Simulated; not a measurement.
# LaSe: frozen-core PAW against all-electron methods

```yaml
crystal:
  lattice:
    - [0.00000, 3.02400, 3.02400]
    - [3.02400, 0.00000, 3.02400]
    - [3.02400, 3.02400, 0.00000]
  atoms:
    - { symbol: La, position: [0.00000, 0.00000, 0.00000] }
    - { symbol: Se, position: [0.50000, 0.50000, 0.50000] }
```

Atom numbers follow the list: La1, Se2.

The cell is COD entry 1537354, as deposited and not checked against the literature; nothing was relaxed.

Spin–orbit coupling is left out, though it moves levels of the heavy atoms by tenths of an eV or more.

Levels of theory: DFT, PBEsol, PAW with the program's default frozen-core files, scalar-relativistic; DFT, PBEsol, all-electron PAW with datasets made for the crystal, scalar-relativistic; DFT, PBEsol, all-electron LAPW, scalar-relativistic.

For PAW: a Γ-centred 7×7×7 k mesh, Fermi–Dirac smearing of 0.02 eV, cutoff 420 eV, no spin polarisation; the PAW files were made with PBE, and the program remakes their frozen cores for this functional. The crystal-made all-electron datasets (AE datasets) take a cutoff of 260 eV at this cell. LAPW targets a basis error of 0.25 meV/atom. The runs share mesh, smearing and spin set-up. Plane-wave (PAW) pressures include the program's estimate of the Pulay term.

Stress and pressure are positive in compression.

Levels count from the Fermi level.

| quantity | PAW | AE datasets | LAPW |
| --- | --- | --- | --- |
| pressure (GPa) | -1.02 | -1.00 | -0.99 |
| highest filled level at X (eV) | -1.900 | -1.901 | -1.901 |
| lowest empty level at X (eV) | 1.395 | 1.400 | 1.400 |
| highest filled level at Γ (eV) | -3.006 | -3.006 | -3.006 |
| lowest empty level at Γ (eV) | 0.015 | 0.014 | 0.014 |

PAW's pressure differs from the LAPW value by -0.02 GPa. Datasets made for the crystal and LAPW share parts of one code, so their agreement isn't an independent check.

Cost: 3 timed runs behind this (inputs of 2 atoms) needed 13 to 24 s of wall time each, on one thread of Arm Neoverse V1. Launch command: `dft run input.yaml --threads 1 --pin off --max-ram 3072MiB --backend cpu --events-out ev --progress --plain --runs-dir out`. The hosts were shared, so the times are rough. The program was a development build.
